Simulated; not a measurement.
Runs of the program on MoS2. Symmetry: P-3m1, No. 164, trigonal system. Conventional cell: a = 3.227 Å, b = 3.227 Å, c = 6.312 Å, α = 90.00°, β = 90.00°, γ = 120.00°. Around Mo (site symmetry -3m) lie 6 S at 2.42 Å. S (site symmetry 3m) has 3 Mo at 2.42 Å as nearest neighbours. Measurements of this composition are mostly on another form, of space group No. 194.

```tsv
task	level	spin	cell	k mesh	smearing	points for each segment of the path	mesh quality	gap on the mesh (eV)	pressure (GPa)	relaxed volume (Å³/atom)	largest force (eV/Å)
single point	PBE	off	as given	9 × 9 × 4	gaussian 0.028 eV	-	not flagged	none	1.1	-	0.29
single point	PBE	off	as given	9 × 9 × 4	gaussian 0.027 eV	-	not flagged	none	1.1	-	0.30
relaxation of cell and atoms	revPBE+D4	off	relaxed	9 × 9 × 4	fermi-dirac 0.05 eV	-	not flagged	none	0.0	16.34	-
band structure	HSEsol	off	as given	5 × 5 × 2	fermi-dirac 0.05 eV	4	coarse	none	-6.0	-	0.52
relaxation of cell and atoms	RPBE+D3(BJ)	off	relaxed	9 × 9 × 4	fermi-dirac 0.05 eV	-	not flagged	-	0.0	13.72	0.01
relaxation of cell and atoms	revPBE+D3(BJ)	off	relaxed	9 × 9 × 4	fermi-dirac 0.05 eV	-	not flagged	-	0.0	16.05	-
single point	PBE	off	as given	9 × 9 × 4	gaussian 0.022 eV	-	not flagged	none	1.1	-	0.30
band structure	LDA	SOC, no magnetisation	as given	7 × 7 × 3	fermi-dirac 0.05 eV	14	not flagged	none	-5.7	-	(a)
band structure	PBE	SOC, no magnetisation	as given	7 × 7 × 3	fermi-dirac 0.05 eV	14	not flagged	none	1.3	-	0.27
band structure	PBEsol	off	as given	9 × 9 × 4	fermi-dirac 0.05 eV	14	not flagged	none	(c)	-	(b)
relaxation of cell and atoms	PBE+D4	off	relaxed	9 × 9 × 4	fermi-dirac 0.05 eV	-	not flagged	-	0.0	17.06	-
relaxation of cell and atoms	PBEsol+D4	off	relaxed	9 × 9 × 4	fermi-dirac 0.05 eV	-	not flagged	-	0.0	(d)	-
```

Alike in all rows: potentials or basis built-in PAW; cutoff (eV) 420.

Task: Fill in the values left out.

Result: (a) 0.18; (b) 0.02; (c) -3.4; (d) 16.28.

Caveats: some runs use coarse meshes; the PAW data sets come from PBE, with cores solved anew for the run's functional, which leaves a small shift of forces and pressure (some runs); this functional lacks dispersion, which binds the layers, so the pressure and a relaxed spacing across them are unreliable (some runs); the plane-wave basis is chosen anew once the cell has moved, so the energies of steps on either side of that aren't comparable (some runs); the volume moved by over 15 % (some runs); the thresholds are loose for stress (some runs).

A k mesh can miss the band edges, and rows without SOC leave out spin-orbit coupling on Mo.

A gap of «none» marks a metal or a gap under the smearing width.

Timing: 12 timed runs behind this (inputs of 3 atoms) took 5.9 s to 4.2 min of wall time each (median 32 s), on 2 threads of Intel Xeon at 2.5 GHz (Skylake/Cascade Lake). Among them: PBEsol band structure, 5.9 s; PBEsol+D4 cell relaxation, 17 s; RPBE+D3(BJ) cell relaxation, 33 s; revPBE+D3(BJ) cell relaxation, 37 s; revPBE+D4 cell relaxation, 40 s; HSEsol band structure, 4.2 min. Launch command: `dft run input.yaml --threads 2 --pin off --max-ram 5632MiB --backend cpu --events-out ev --progress --plain --runs-dir out`. The times give a sense of scale, and aren't a controlled comparison. The hosts were shared, so the times are rough. The program was a development build.
